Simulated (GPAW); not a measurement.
Runs of GPAW 26.7.0 on Os. The structure is hexagonal, space group P6_3/mmc (No. 194). The conventional cell has a = 2.734 Å, b = 2.734 Å, c = 4.320 Å, α = 90.00°, β = 90.00°, γ = 120.00°. Os (site symmetry -6m2) is surrounded by 12 Os at 2.68 to 2.73 Å. 

```tsv
task	level	potentials or basis	spin	cell	band path	band points	spin axis theta (degrees)	spin axis phi (degrees)	optimizer	pressure (GPa)	V0 of scaled cells (Å³/atom)	B0 (GPa)
band structure	MS2	GPAW PAW data sets (gpaw-data 1.2.1), pw	SOC, no magnetisation	as given	GMKGALHA,LM,KH	80	0	0	-	-8.1	-	-
equation of state	C09-vdW	GPAW PAW data sets (gpaw-data 1.2.1), pw	off	as given	-	-	-	-	-	-	14.12	(a)
equation of state	PBE	PAW data sets generated in the run's folder for this functional, pw	off	as given	-	-	-	-	-	-	14.18	(b)
relaxation of cell and atoms	rSCAN	GPAW PAW data sets (gpaw-data 1.2.1), pw	off	relaxed to 5 GPa	-	-	-	-	FIRE	4.9	-	-
```

Alike in all rows: k mesh 8 × 8 × 5; cutoff (eV) 600; smearing fermi-dirac 0.05 eV.

Estimate the missing entries.

(a) 409; (b) 401.

Caveats: the PAW data sets were made with another functional, which shifts forces and pressure a little (some runs); the cell was scaled at fixed shape and fractional positions, which overstates the stiffness of a crystal with free parameters, most of all of layers and chains (some runs); spin-orbit coupling was added after a scalar SCF, so levels and gaps hold it while energy, forces, pressure and moments don't (some runs); the real-space grid changes only in steps as the cell moves (some runs).

Wall-clock times with 2 atoms in the input: MS2 band structure, 79 s; C09-vdW equation of state, 86 s; PBE equation of state, 86 s; rSCAN cell relaxation, 11 min. They ran on one thread of AMD EPYC 7B13 (Zen 3). This isn't a like-for-like benchmark. The hosts were shared, so the times are rough.
